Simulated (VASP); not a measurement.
# Band structure for 7 compounds in the wurtzite structure

TB-mBJ, VASP 6.6.1. Cutoff, mesh and other numerical settings are chosen for each system.

| System | k mesh | Smallest gap over path and mesh (eV) |
|---|---|---|
| BN | 12 × 12 × 7 | 6.707 |
| AlN | 10 × 10 × 6 | 5.382 |
| GaN | 10 × 10 × 6 | 3.145 |
| ZnO | 12 × 12 × 7 | 2.587 |
| SiC | 13 × 13 × 7 | 3.342 |
| CdS | 8 × 8 × 4 | 2.711 |
| CdSe | 9 × 9 × 5 | 2.041 |

## Input for BN

INCAR.step1:
```
ISMEAR = 0
SIGMA = 0.03
LWAVE = T
LCHARG = F
NBANDS = 32
PREC = Accurate
LASPH = T
LREAL = F
ALGO = Normal
EDIFF = 1E-7
NELM = 120
GGA_COMPAT = F
ENCUT = 640
EFERMI = MIDGAP
GGA = PE
```

INCAR.step2, as INCAR.step1 but for:
```
- LWAVE = T
- GGA = PE
+ METAGGA = MBJ
+ LWAVE = F
+ LMIXTAU = T
+ ISTART = 1
```

KPOINTS:
```
Automatic mesh
0
Gamma
  12 12 7
  0 0 0
```

KPOINTS_OPT:
```
path GMKGALHA,LM,KH
32
line-mode
reciprocal
 0.0000000000  0.0000000000  0.0000000000  G
 0.5000000000  0.0000000000  0.0000000000  M

 0.5000000000  0.0000000000  0.0000000000  M
 0.3333333333  0.3333333333  0.0000000000  K

 0.3333333333  0.3333333333  0.0000000000  K
 0.0000000000  0.0000000000  0.0000000000  G

 0.0000000000  0.0000000000  0.0000000000  G
 0.0000000000  0.0000000000  0.5000000000  A

 0.0000000000  0.0000000000  0.5000000000  A
[... 3 lines left out ...]
 0.3333333333  0.3333333333  0.5000000000  H

 0.3333333333  0.3333333333  0.5000000000  H
 0.0000000000  0.0000000000  0.5000000000  A

 0.5000000000  0.0000000000  0.5000000000  L
 0.5000000000  0.0000000000  0.0000000000  M

 0.3333333333  0.3333333333  0.0000000000  K
 0.3333333333  0.3333333333  0.5000000000  H
```

POSCAR:
```
BN
1.0
    2.5539396017      0.0000000000      0.0000000000
   -1.2769698009      2.2117765748      0.0000000000
    0.0000000000      0.0000000000      4.2268550000
N B
2 2
Direct
    0.3333333333      0.6666666667      0.1252760000
    0.6666666667      0.3333333333      0.6252760000
    0.3333333333      0.6666666667      0.4997240000
    0.6666666667      0.3333333333      0.9997240000
```

Commands (each step's output is kept before the next begins):
```
cat potpaw_PBE.64/N/POTCAR potpaw_PBE.64/B/POTCAR > POTCAR
cp INCAR.step1 INCAR
mpirun -np 1 vasp_std > vasp.out
cp INCAR.step2 INCAR
mpirun -np 1 vasp_std > vasp.out
```

Timing: 7 timed runs behind this (TB-mBJ band structure; inputs of 4 atoms) took 4.8 to 19 min of wall time each (median 11 min), on 1 to 2 MPI ranks of various AMD EPYC and Intel Xeon processors. The hosts were shared, so the times are rough.
